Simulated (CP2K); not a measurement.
Runs of CP2K 2026.2 on TiPd. Symmetry: Pm-3m, No. 221, cubic system. The conventional cell has a = 3.180 Å, b = 3.180 Å, c = 3.180 Å, α = 90.00°, β = 90.00°, γ = 90.00°. Pd (site symmetry m-3m) is surrounded by 8 Ti at 2.75 Å. Ti (site symmetry m-3m) has 8 Pd at 2.75 Å as nearest neighbours. 

```csv
task,level,potentials or basis,cell,k mesh,smearing,EPS_DEFAULT,k points reduced by the point group,NGRIDS,EXTRAPOLATION,optimiser,gap on the mesh (eV),pressure (GPa)
single point,PBE,"POTENTIAL_UZH Pd GTH-PBE-q18, Ti GTH-PBE-q12; TZVP-MOLOPT-PBE-GTH basis",as given,8 × 8 × 8,gaussian 0.02 eV,1.0E-10,yes,4,-,-,none,0.3
single point,RPBE,"POTENTIAL_UZH Pd GTH-PBE-q18, Ti GTH-PBE-q12; TZVP-MOLOPT-PBE-GTH basis",as given,8 × 8 × 8,gaussian 0.02 eV,1.0E-10,yes,5,-,-,none,(a)
relaxation of cell and atoms,PBE,"POTENTIAL_UZH Pd GTH-PBE-q18, Ti GTH-PBE-q12; DZVP-MOLOPT-PBE-GTH basis",relaxed,6 × 6 × 6,fermi-dirac 0.05 eV,1.0E-9,-,4,USE_PREV_P,BFGS,none,0.0
relaxation of cell and atoms,PBE,"POTENTIAL_UZH Pd GTH-PBE-q18, Ti GTH-PBE-q12; DZVP-MOLOPT-PBE-GTH basis",relaxed to 30 GPa,6 × 6 × 6,fermi-dirac 0.05 eV,1.0E-9,-,4,USE_PREV_P,BFGS,none,30.0
relaxation of cell and atoms,PBE,"POTENTIAL_UZH Pd GTH-PBE-q18, Ti GTH-PBE-q12; DZVP-MOLOPT-PBE-GTH basis",relaxed to 10 GPa,6 × 6 × 6,fermi-dirac 0.05 eV,1.0E-9,-,4,USE_PREV_P,BFGS,none,10.0
relaxation of cell and atoms,PBE,"POTENTIAL_UZH Pd GTH-PBE-q18, Ti GTH-PBE-q12; DZVP-MOLOPT-PBE-GTH basis",relaxed to 5 GPa,6 × 6 × 6,fermi-dirac 0.05 eV,1.0E-9,-,4,USE_PREV_P,BFGS,none,5.0
```

Alike in all rows: no spin polarisation.

Q: Fill in the values left out.

A: (a) 3.9.

Caveats: the basis of atomic orbitals isn't converged, which shifts pressures, moduli and gaps; the potentials were made for another functional, which shifts forces and pressure (some runs).

A k mesh can miss the band edges, and the runs leave out spin-orbit coupling on Pd.

A gap of «none» marks a metal or a gap under the smearing width.

Wall time of the runs with 2 atoms in the input: RPBE single point, 70 s on one thread of Arm Neoverse V2; PBE single point, 74 s on one thread of Arm Neoverse V2; PBE cell relaxation (4 runs), 1.9 to 4.7 min each on one thread of Arm Neoverse V1. Launch command of the longest: `OMP_NUM_THREADS=1 cp2k.psmp -i tipd_vcrelax.inp -o tipd_vcrelax.out`. The times give a sense of scale, and aren't a controlled comparison. The hosts were shared with other jobs.
